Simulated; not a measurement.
## BN: the effect of functional

BN:

```
CELL_PARAMETERS angstrom
1.24272 0.71749 3.35030
-1.24272 0.71749 3.35030
0.00000 -1.43497 3.35030
ATOMIC_POSITIONS crystal
N 0.66724 0.66724 0.66724
B 0.00033 0.00033 0.00033
```

The cell is a database's computed one.

The cell isn't the ideal one: volume scaled by 0.98.

Alike in all runs:

- Program: an electronic-structure code
- Task: single point
- Potentials or basis: all-electron LAPW, scalar-relativistic
- Basis error allowed: 0.001 eV/atom
- k mesh: 12 × 12 × 12
- Occupations: fermi-dirac, width 0.05 eV
- Spin: no spin polarisation

```tsv
functional	cutoff	gap on the mesh (eV)	pressure (GPa)
LDA	534 eV (chosen from the basis error)	4.12	0.8
PBEsol	532 eV (chosen from the basis error)	?	?
r2SCAN	532 eV (chosen from the basis error)	4.82	4.8
```

Question: What does the run with functional PBEsol give?

Answer: gap on the mesh 4.21 eV; pressure 5.8 GPa.

A k mesh can miss the band edges.

Time and hardware: 3 timed runs behind this (inputs of 2 atoms) needed 39 to 62 s of wall time each, on one thread of Arm Neoverse N1 or Arm Neoverse V1. The hosts were shared, so the times are rough. The program was a development build.
